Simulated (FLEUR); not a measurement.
# MgSe (Fm-3m) in FLEUR: further runs

The runs below take MgSe through equation of state, band structure, with PBEsol, LDA.

All numbers are computed with FLEUR MaX-R8.1 (later development tree); they aren't measurements. Logs are shortened: lines on timing, memory, paths and dates and some standing lists are left out, and cuts for length are marked.

## 1. Starting point

Symmetry: Fm-3m, No. 225, cubic system. The conventional cell has a = 5.451 Å, b = 5.451 Å, c = 5.451 Å, α = 90.00°, β = 90.00°, γ = 90.00°. Around Se (site symmetry m-3m) lie 6 Mg at 2.73 Å. Mg (site symmetry m-3m) is surrounded by 6 Se at 2.73 Å.

## 2. Equation of state, PBEsol, 19.03 Å³/atom (volume scaled by 0.94)

File inp.xml:

```xml
<?xml version="1.0" encoding="UTF-8" standalone="no"?>
<fleurInput fleurInputVersion="0.39">
   <comment>
      MgSe                                                                                                
   </comment>
   <calculationSetup>
      <cutoffs Kmax="4.52" Gmax="14.0" GmaxXC="14.0" numbands="0"/>
      <scfLoop itmax="60" minDistance="0.00001" maxIterBroyd="15" imix="Anderson" alpha="0.05" precondParam="0.0" spinf="2.0" sdNocoIR="T"/>
      <coreElectrons ctail="T" frcor="F" kcrel="0" coretail_lmax="0"/>
      <xcFunctional name="PBEs" relativisticCorrections="F"/>
      <magnetism jspins="1"/>
      <soc l_soc="F" theta="0.0" phi="0.0" spav="F"/>
      <expertModes spex="0" secvar="F"/>
      <geometryOptimization l_f="F" forcealpha="1.0" forcemix="BFGS" epsdisp="0.0005" epsforce="0.0002"/>
      <ldaU l_linMix="F" mixParam="0.05" spinf="1.0"/>
   </calculationSetup>
   <cell>
      <bzIntegration valenceElectrons="26.0" mode="hist" fermiSmearingEnergy="0.00183747">
         <kPointListSelection listName="default-1"/>
         <!-- k-points included here -->
         <xi:include xmlns:xi="http://www.w3.org/2001/XInclude" href="kpts.xml"> </xi:include>
      </bzIntegration>
      <!-- symmetry operations included here -->
      <xi:include xmlns:xi="http://www.w3.org/2001/XInclude" href="sym.xml"> </xi:include>
      <bulkLattice scale="0.9795861087">
         <bravaisMatrix>
            <row-1>    0.0000000000000000     5.1504485525972994     5.1504485525972994</row-1>
            <row-2>    5.1504485525972994     0.0000000000000000     5.1504485525972994</row-2>
            <row-3>    5.1504485525972994     5.1504485525972994     0.0000000000000000</row-3>
         </bravaisMatrix>
      </bulkLattice>
   </cell>
   <atomSpecies>
      <species name="Selenium (Se)" element="Se" atomicNumber="34">
         <mtSphere radius="2.46" gridPoints="837" logIncrement="0.015"/>
         <atomicCutoffs lmax="10" lnonsphr="10"/>
         <electronConfig flipSpins="F">
            <coreConfig>(1s1/2) (2s1/2) (2p1/2) (2p3/2) (3s1/2) (3p1/2) (3p3/2)</coreConfig>
            <valenceConfig>(3d3/2) (3d5/2) (4s1/2) (4p1/2) (4p3/2)</valenceConfig>
            <stateOccupation state="(4p1/2)" spinUp="0.666667" spinDown="0.666667"/>
            <stateOccupation state="(4p3/2)" spinUp="1.333333" spinDown="1.333333"/>
         </electronConfig>
         <energyParameters s="4" p="4" d="4" f="4"/>
         <lo type="SCLO" l="2" n="3" eDeriv="0"/>
         <lo type="SCLO" l="0" n="4" eDeriv="2"/>
         <lo type="SCLO" l="1" n="4" eDeriv="2"/>
         <lo type="SCLO" l="3" n="4" eDeriv="2"/>
      </species>
      <species name="Magnesium (Mg)" element="Mg" atomicNumber="12">
         <mtSphere radius="2.17" gridPoints="741" logIncrement="0.015"/>
         <atomicCutoffs lmax="9" lnonsphr="9"/>
         <electronConfig flipSpins="F">
            <coreConfig>(1s1/2)</coreConfig>
            <valenceConfig>(2s1/2) (2p1/2) (2p3/2) (3s1/2)</valenceConfig>
         </electronConfig>
         <energyParameters s="3" p="2" d="3" f="4"/>
         <lo type="SCLO" l="0" n="2" eDeriv="0"/>
         <lo type="HELO" l="1" n="3" eDeriv="0"/>
         <lo type="HELO" l="1" n="3" eDeriv="1"/>
         <lo type="SCLO" l="2" n="3" eDeriv="2"/>
         <lo type="SCLO" l="3" n="4" eDeriv="2"/>
      </species>
   </atomSpecies>
   <atomGroups>
      <atomGroup species="Selenium (Se)">
         <relPos label="                   1">1.000/2.000 1.000/2.000 1.000/2.000</relPos>
         <force calculate="T" relaxXYZ="TTT"/>
      </atomGroup>
      <atomGroup species="Magnesium (Mg)">
         <relPos label="                   2">.0000000000 .0000000000 .0000000000</relPos>
         <force calculate="T" relaxXYZ="TTT"/>
      </atomGroup>
   </atomGroups>
   <output dos="F" band="F" slice="F">
      <checks vchk="F" cdinf="F"/>
      <bandDOS minEnergy="-.5*Htr" maxEnergy="0.5*Htr" sigma="0.015" storeEVData="T"/>
      <vacuumDOS vacdos="F" integ="F" star="F" nstars="0" locx1="0.0" locy1="0.0" locx2="0.0" locy2="0.0" nstm="0" tworkf="0.0"/>
      <unfoldingBand unfoldBand="F" supercellX="1" supercellY="1" supercellZ="1"/>
      <plotting iplot="0" polar="F">
         <plot TwoD="T" vec1="  1.0  0.0  0.0" vec2="  0.0  1.0  0.0" vec3="  0.0  0.0  1.0" zero="  0.0  0.0  0.0" file="plot"/>
      </plotting>
      <chargeDensitySlicing numkpt="0" minEigenval="0.0" maxEigenval="0.0" nnne="0" pallst="F"/>
      <specialOutput eonly="F"/>
      <moessbauerParams electricFieldGradient="T" isomerShift="T" coreHyperfine="T" valenceHyperfine="T"/>
      <magneticCircularDichroism mcd="F" energyLo="-10.0" energyUp="0.0"/>
   </output>
  <!-- We include the file relax.xml here to enable relaxations (see documentation) -->
  <xi:include xmlns:xi="http://www.w3.org/2001/XInclude" href="relax.xml"> <xi:fallback/> </xi:include>
</fleurInput>
```

Potentials or basis: all-electron, FLAPW.

Started as:

```bash
inpgen -f crystal.txt -profile fastHighL
# inp.xml edited to the form shown
fleur_MPI
```

The log of the run:

```text
Welcome to FLEUR        (www.flapw.de)
      MaX-Release 8.1          (www.max-centre.eu)

 ========== k-point set info ==========
 Selected k-point list: default-1
 k-point list type: mesh
 8 x 8 x 8
 Number of k points: 29

 ------------Calculation Setup---------------------------
 Number of MPI-tasks      :            1
 Number of PE/node        :            1
 Number of OMP-threads    :            1
 Most efficient MPI parallelization for:
           1          29
 Additional eigenvalue parallelization possible
 Number of basis functions:          485
 Approximate size of matrices (H+S) per k-point:         0.004 GB
 --------------------------------------------------------
 Iteration:     1   Distance:       5.52275786 me/bohr^3
 Iteration:     2   Distance:       5.07491220 me/bohr^3
 Iteration:     3   Distance:       2.36088798 me/bohr^3
 Iteration:     4   Distance:       0.92679269 me/bohr^3
 Iteration:     5   Distance:       0.91561634 me/bohr^3
 Iteration:     6   Distance:       0.13229857 me/bohr^3
 Iteration:     7   Distance:       0.13939133 me/bohr^3
 Iteration:     8   Distance:       0.02594812 me/bohr^3
 Iteration:     9   Distance:       0.00602692 me/bohr^3
 Iteration:    10   Distance:       0.00332055 me/bohr^3
 Iteration:    11   Distance:       0.00034535 me/bohr^3
 Iteration:    12   Distance:       0.00035734 me/bohr^3
 Iteration:    13   Distance:       0.00001341 me/bohr^3
 Iteration:    14   Distance:       0.00000062 me/bohr^3

 ********************************************************************
 Run finished successfully
 Stop message:
   all done
 ********************************************************************
```

out.xml (last iteration):

```text
<iteration numberForCurrentRun="   14" overallNumber="   14">
         <energyParameters units="Htr">
            <atomicEP atomType="1" spin="1" branch="4s" branchLowest="-7.37" branchHighest="0.18" value="-0.2380965657"/>
            <atomicEP atomType="1" spin="1" branch="4p" branchLowest="-5.15" branchHighest="0.82" value="0.1049460146"/>
            <atomicEP atomType="1" spin="1" branch="4d" branchLowest="-1.49" branchHighest="1.92" value="0.3795886173"/>
            <atomicEP atomType="1" spin="1" branch="4f" branchLowest="-9.99" branchHighest="2.83" value="0.5477420318"/>
            <loAtomicEP atomType="1" spin="1" branch="3d" branchLowest="-9.99" branchHighest="-1.49" value="-1.4885901673"/>
            <loAtomicEP atomType="1" spin="1" branch="4s" branchLowest="-7.37" branchHighest="0.18" value="-0.2380965657"/>
            <loAtomicEP atomType="1" spin="1" branch="4p" branchLowest="-5.15" branchHighest="0.82" value="0.1018400568"/>
            <loAtomicEP atomType="1" spin="1" branch="4f" branchLowest="-9.99" branchHighest="2.83" value="0.5477441781"/>
            <atomicEP atomType="2" spin="1" branch="3s" branchLowest="-2.53" branchHighest="1.91" value="0.1200516695"/>
            <atomicEP atomType="2" spin="1" branch="2p" branchLowest="-9.99" branchHighest="-1.31" value="-1.3240058190"/>
            <atomicEP atomType="2" spin="1" branch="3d" branchLowest="-9.99" branchHighest="2.34" value="0.4038998816"/>
            <atomicEP atomType="2" spin="1" branch="4f" branchLowest="-9.99" branchHighest="4.36" value="0.5680400503"/>
            <loAtomicEP atomType="2" spin="1" branch="2s" branchLowest="-45.79" branchHighest="-2.53" value="-2.5420189826"/>
            <heloAtomicEP atomType="2" spin="1" branch="3p" branchLowest="1.39" branchHighest="1.39" value="1.3862711844"/>
            <heloAtomicEP atomType="2" spin="1" branch="3p" branchLowest="1.39" branchHighest="1.39" value="1.3862711844"/>
            <loAtomicEP atomType="2" spin="1" branch="3d" branchLowest="-9.99" branchHighest="2.34" value="0.4039000382"/>
            <loAtomicEP atomType="2" spin="1" branch="4f" branchLowest="-9.99" branchHighest="4.36" value="0.5680428822"/>
         </energyParameters>
         <eigenvalues>
            <eigenvaluesAt spin="1" ikpt="1" k_x="0.00000000" k_y="0.00000000" k_z="0.00000000">
                      -2.5420048061       -1.4908359656       -1.4908359656       -1.4905512647       -1.4905512647
                      -1.4905512647       -1.3273671065       -1.3273671065       -1.3273671065       -0.2802908744
                       0.2097651428        0.2097651428        0.2097651428        0.3174476993        0.4788478431
                       0.4788478431        0.4788478431        0.5803073722        0.5803073722        0.6091059698
                       0.6361563500
            </eigenvaluesAt>
            <eigenvaluesAt spin="1" ikpt="2" k_x="0.00000000" k_y="0.00000000" k_z="0.12500000">
                      -2.5420035985       -1.4908363138       -1.4908363138       -1.4905494071       -1.4905480708
                      -1.4905480708       -1.3273931441       -1.3273666106       -1.3273666106       -0.2748130134
                       0.1626477688        0.2054699123        0.2054699123        0.3521820835        0.4686932325
                       0.4885800841        0.4885800841        0.5437225969        0.5437225969        0.6166282421
                       0.6677184679
            </eigenvaluesAt>
            <eigenvaluesAt spin="1" ikpt="3" k_x="0.00000000" k_y="0.00000000" k_z="0.25000000">
                      -2.5420008268       -1.4908400563       -1.4908400563       -1.4905468925       -1.4905417463
                      -1.4905417463       -1.3274583480       -1.3273665564       -1.3273665564       -0.2600015952
                       0.0915852176        0.1962652959        0.1962652959        0.3649391700        0.4710506183
                       0.4710506183        0.5057682266        0.5647843310        0.5647843310        0.5858215352
                       0.7863509200
            </eigenvaluesAt>
            <eigenvaluesAt spin="1" ikpt="4" k_x="0.00000000" k_y="0.00000000" k_z="0.37500000">
                      -2.5419980681       -1.4908443529       -1.4908443529       -1.4905445268       -1.4905353810
                      -1.4905353810       -1.3275234083       -1.3273665621       -1.3273665621       -0.2419508399
                       0.0356361173        0.1883102375        0.1883102375        0.3539167942        0.4444919468
                       0.4444919468        0.5483803059        0.5957499486        0.6389791799        0.6389791799
                       0.8554506775
            </eigenvaluesAt>
         </eigenvalues>
         <bandgap value="1.8700142505" units="eV"/>
         <sumValenceSingleParticleEnergies value="-27.7091960548" units="Htr"/>
         <FermiEnergy value="0.2097651428" units="Htr"/>
         <valenceDensity>
            <mtCharges spin="1">
               <mtCharge atomType="1" total="14.8566800" s="1.6319089" p="3.1965977" d="10.0234160" f="0.0041236"/>
               <mtCharge atomType="2" total="8.4428576" s="2.1917468" p="6.1739402" d="0.0674239" f="0.0084020"/>
            </mtCharges>
            <spinDependentCharge spin="1" total="26.0000000" interstitial="2.7004623" mtSpheres="23.2995377"/>
            <totalCharge value="26.0000000000"/>
         </valenceDensity>
         <coreStates atomType="     1" atomicNumber=" 34" spin="1" kinEnergy="   2277.8225190153" eigValSum="  -1388.5413159722" lostElectrons=" 0.000041">
            <state n="1" l="0" j="0.5" energy="-458.5771344072" weight="1.0000000000"/>
            <state n="2" l="0" j="0.5" energy="-58.5271493527" weight="1.0000000000"/>
            <state n="2" l="1" j="0.5" energy="-52.4697539420" weight="1.0000000000"/>
            <state n="2" l="1" j="1.5" energy="-50.9369826593" weight="2.0000000000"/>
            <state n="3" l="0" j="0.5" energy="-7.3662797439" weight="1.0000000000"/>
            <state n="3" l="1" j="0.5" energy="-5.2959626602" weight="1.0000000000"/>
            <state n="3" l="1" j="1.5" energy="-5.0802062807" weight="2.0000000000"/>
         </coreStates>
         <coreStates atomType="     2" atomicNumber=" 12" spin="1" kinEnergy="    134.6382244584" eigValSum="    -91.5888750293" lostElectrons=" 0.000000">
            <state n="1" l="0" j="0.5" energy="-45.7944375146" weight="1.0000000000"/>
         </coreStates>
         <allElectronCharges>
            <spinDependentCharge spin="1" total="46.0000000" interstitial="2.7005031" mtSpheres="43.2994969"/>
            <totalCharge value="45.9999999968"/>
         </allElectronCharges>
         <moessbauerParams unitsHFF="kG" unitsIS="e/bohr^3" unitsEFG="Htr/bohr^2">
            <coreIsomerShift atomType="1" isTotal="39904.44857">
               <shell n="1" l="0" isomerShift="35630.65974"/>
               <shell n="2" l="0" isomerShift="3653.01709"/>
               <shell n="2" l="1" isomerShift="36.79453"/>
               <shell n="3" l="0" isomerShift="578.09916"/>
               <shell n="3" l="1" isomerShift="5.87806"/>
            </coreIsomerShift>
            <coreIsomerShift atomType="2" isTotal="1084.34397">
               <shell n="1" l="0" isomerShift="1084.34397"/>
            </coreIsomerShift>
            <isomerShift atomType="1" nucleusRadius="0.0001013" averageDensity="39958.29337"/>
            <isomerShift atomType="2" nucleusRadius="0.0000684" averageDensity="1155.34527"/>
            <electricFieldGradient atomType="1" VXX="0.00000" VYY="0.00000" VZZ="0.00000" asymParam="0.00000">
            </electricFieldGradient>
            <electricFieldGradient atomType="2" VXX="0.00000" VYY="0.00000" VZZ="0.00000" asymParam="0.00000">
            </electricFieldGradient>
         </moessbauerParams>
         <totalEnergy                                    value="    -2628.5837711182" units="Htr">
            <sumOfEigenvalues                            value="    -1507.8393870562">
               <coreElectrons value="-1480.1301910014"/>
               <valenceElectrons value="-27.7091960548"/>
            </sumOfEigenvalues>
            <densityCoulombPotentialIntegral value="-4060.2818546579"/>
            <densityEffectivePotentialIntegral value="-4194.6120873117"/>
            <chargeDenXCDenIntegral value="-102.4765527055"/>
            <FockExchangeEnergyValence value="0.0000000000"/>
            <FockExchangeEnergyCore value="0.0000000000"/>
            <atomTypeDependentContributions atomType="1">
               <electronNucleiInteractionDifferentMTs value="2928.6183321823"/>
               <MadelungTerm value="-11.9599984147"/>
            </atomTypeDependentContributions>
            <atomTypeDependentContributions atomType="2">
               <electronNucleiInteractionDifferentMTs value="237.0239284356"/>
               <MadelungTerm value="-5.1367323065"/>
            </atomTypeDependentContributions>
            <tkbTimesEntropy value="0.0000000000"/>
            <freeEnergy value="-2628.5837711182"/>
            <extrapolationTo0K value="-2628.5837711182"/>
         </totalEnergy>
         <densityConvergence units="me/bohr^3">
            <chargeDensity spin="1" distance="0.0000006162"/>
         </densityConvergence>
      </iteration>
```

Run time: 37 s. Hardware: 1 thread of AMD EPYC 7R43 (Zen 3), shared host; peak memory 0.07 GiB.

Results:

```
Free energy                                           : -71527.4083 eV
Band gap on the k mesh                                : 1.87 eV, indirect (least direct gap 2.93 eV)
Valence electrons inside the program's atomic spheres : Se 14.86; Mg 8.44 (radii Se 2.46, Mg 2.17 bohr)
```

## 3. Equation of state, PBEsol, 19.44 Å³/atom (volume scaled by 0.96)

Changes to inp.xml since step 2:

```diff
@@ -24,3 +24,3 @@
       <xi:include xmlns:xi="http://www.w3.org/2001/XInclude" href="sym.xml"> </xi:include>
-      <bulkLattice scale="0.9795861087">
+      <bulkLattice scale="0.9864848297">
          <bravaisMatrix>
```

Potentials or basis: all-electron, FLAPW.

Started as:

```bash
inpgen -f crystal.txt -profile fastHighL
# inp.xml edited to the form shown
fleur_MPI
```

Wall time 37 s (1 thread of AMD EPYC 7R43 (Zen 3), shared host); peak memory 0.07 GiB.

The run converged. Its results:

```yaml
Free_energy: -71527.4267 eV
Band_gap_on_the_k_mesh: 1.84 eV, indirect (least direct gap 2.78 eV)
Valence_electrons_inside_the_program's_atomic_spheres: Se 14.84; Mg 8.43 (radii Se 2.46, Mg 2.17 bohr)
```

## 4. Equation of state, PBEsol, 19.84 Å³/atom (volume scaled by 0.98)

Changes to inp.xml since step 3:

```diff
@@ -24,3 +24,3 @@
       <xi:include xmlns:xi="http://www.w3.org/2001/XInclude" href="sym.xml"> </xi:include>
-      <bulkLattice scale="0.9864848297">
+      <bulkLattice scale="0.9932883884">
          <bravaisMatrix>
```

Started as:

```bash
inpgen -f crystal.txt -profile fastHighL
# inp.xml edited to the form shown
fleur_MPI
```

It took 36 s on 1 thread of AMD EPYC 7R43 (Zen 3), shared host; peak memory 0.08 GiB.

Results (log left out):

```
Free energy                                           : -71527.4370 eV
Band gap on the k mesh                                : 1.81 eV, indirect (least direct gap 2.64 eV)
Valence electrons inside the program's atomic spheres : Se 14.82; Mg 8.42 (radii Se 2.46, Mg 2.17 bohr)
```

## 5. Equation of state, PBEsol, 20.25 Å³/atom

Changes to inp.xml since step 4:

```diff
@@ -24,3 +24,3 @@
       <xi:include xmlns:xi="http://www.w3.org/2001/XInclude" href="sym.xml"> </xi:include>
-      <bulkLattice scale="0.9932883884">
+      <bulkLattice scale="1.0000000000">
          <bravaisMatrix>
```

Started as:

```bash
inpgen -f crystal.txt -profile fastHighL
# inp.xml edited to the form shown
fleur_MPI
```

Wall time 38 s (1 thread of AMD EPYC 7R43 (Zen 3), shared host); peak memory 0.07 GiB.

It converged, with:

| Item | Value |
| --- | --- |
| Free energy | -71527.4401 eV |
| Band gap on the k mesh | 1.77 eV, indirect (least direct gap 2.50 eV) |
| Valence electrons inside the program's atomic spheres | Se 14.80; Mg 8.40 (radii Se 2.46, Mg 2.17 bohr) |

## 6. Equation of state, PBEsol, 20.65 Å³/atom (volume scaled by 1.02)

Changes to inp.xml since step 5:

```diff
@@ -24,3 +24,3 @@
       <xi:include xmlns:xi="http://www.w3.org/2001/XInclude" href="sym.xml"> </xi:include>
-      <bulkLattice scale="1.0000000000">
+      <bulkLattice scale="1.0066227096">
          <bravaisMatrix>
```

Potentials or basis: all-electron, FLAPW.

Started as:

```bash
inpgen -f crystal.txt -profile fastHighL
# inp.xml edited to the form shown
fleur_MPI
```

It took 41 s on 1 thread of AMD EPYC 7R43 (Zen 3), shared host; peak memory 0.06 GiB.

Results (log left out):

```yaml
Free_energy: -71527.4367 eV
Band_gap_on_the_k_mesh: 1.74 eV, indirect (least direct gap 2.37 eV)
Valence_electrons_inside_the_program's_atomic_spheres: Se 14.79; Mg 8.39 (radii Se 2.46, Mg 2.17 bohr)
```

## 7. Equation of state, PBEsol, 21.06 Å³/atom (volume scaled by 1.04)

Changes to inp.xml since step 6:

```diff
@@ -24,3 +24,3 @@
       <xi:include xmlns:xi="http://www.w3.org/2001/XInclude" href="sym.xml"> </xi:include>
-      <bulkLattice scale="1.0066227096">
+      <bulkLattice scale="1.0131594038">
          <bravaisMatrix>
```

Started as:

```bash
inpgen -f crystal.txt -profile fastHighL
# inp.xml edited to the form shown
fleur_MPI
```

Run time: 40 s. Hardware: 1 thread of AMD EPYC 7R43 (Zen 3), shared host; peak memory 0.07 GiB.

The run converged. Its results:

| Item | Value |
| --- | --- |
| Free energy | -71527.4274 eV |
| Band gap on the k mesh | 1.71 eV, indirect (least direct gap 2.25 eV) |
| Valence electrons inside the program's atomic spheres | Se 14.77; Mg 8.38 (radii Se 2.46, Mg 2.17 bohr) |

## 8. Equation of state, PBEsol, 21.46 Å³/atom (volume scaled by 1.06)

Changes to inp.xml since step 7:

```diff
@@ -24,3 +24,3 @@
       <xi:include xmlns:xi="http://www.w3.org/2001/XInclude" href="sym.xml"> </xi:include>
-      <bulkLattice scale="1.0131594038">
+      <bulkLattice scale="1.0196128224">
          <bravaisMatrix>
```

Started as:

```bash
inpgen -f crystal.txt -profile fastHighL
# inp.xml edited to the form shown
fleur_MPI
```

Run time: 41 s. Hardware: 1 thread of AMD EPYC 7R43 (Zen 3), shared host; peak memory 0.08 GiB.

Results (log left out):

```
Free energy                                           : -71527.4127 eV
Band gap on the k mesh                                : 1.68 eV, indirect (least direct gap 2.13 eV)
Valence electrons inside the program's atomic spheres : Se 14.76; Mg 8.37 (radii Se 2.46, Mg 2.17 bohr)
```

(Part 1 of 2 ends here.)
